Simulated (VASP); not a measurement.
Set up this calculation in VASP 6.6.1, as the native input.

- Task: single point
- Functional: PBE
- Potentials or basis: VASP PAW PBE potentials, release 64 (Be, S)
- Cutoff: 520 eV
- k mesh: 8 × 8 × 8
- Occupations: gaussian, width 0.02 eV
- Spin: no spin polarisation
- Dipole correction: no
- Further INCAR settings: ALGO = Fast; EDIFF = 1e-07; NBANDS = 11

The structure of BeS lies in POSCAR:

```
BeS
1.0
    0.0247592500      2.5442130000      2.5576475000
    2.5608000000      0.0124645000      2.5699422500
    2.5370592500      2.5327670000      0.0362052500
Be S
1 1
Direct
   -0.0026144330     -0.0072989691      0.0208164948
    0.7526144330      0.7572989691      0.7291835052
```

The cell isn't the ideal one: strained and moved within a subgroup.

The input as run:

INCAR

```
PREC = Accurate ; ENCUT = 520
EDIFF = 1E-7 ; ISMEAR = 0
SIGMA = 0.02 ; LREAL = False
LASPH = True ; NELM = 100
ALGO = Fast ; ISIF = 2
LWAVE = False ; LCHARG = True
GGA = PE ; LELF = True
LVHAR = True ; NBANDS = 11
```

KPOINTS

```
regular mesh
0
Gamma
  8 8 8
```

Potentials or basis: VASP PAW PBE potentials, release 64 (Be, S).

The run is started by

```bash
$ cat potpaw_PBE.64/Be/POTCAR potpaw_PBE.64/S/POTCAR > POTCAR
$ mpirun -np 1 vasp_std > vasp.out
```

Results of the run:

```json
{"Pressure": "-7.9 GPa", "Largest force": "0.917 eV/Å", "Band gap on the k mesh": "3.14 eV, indirect (least direct gap 4.50 eV)"}
```

It took 46 s on 1 thread of Intel(R) Xeon(R) 6975P-C (Granite Rapids) (shared host), peak memory 0.21 GiB.
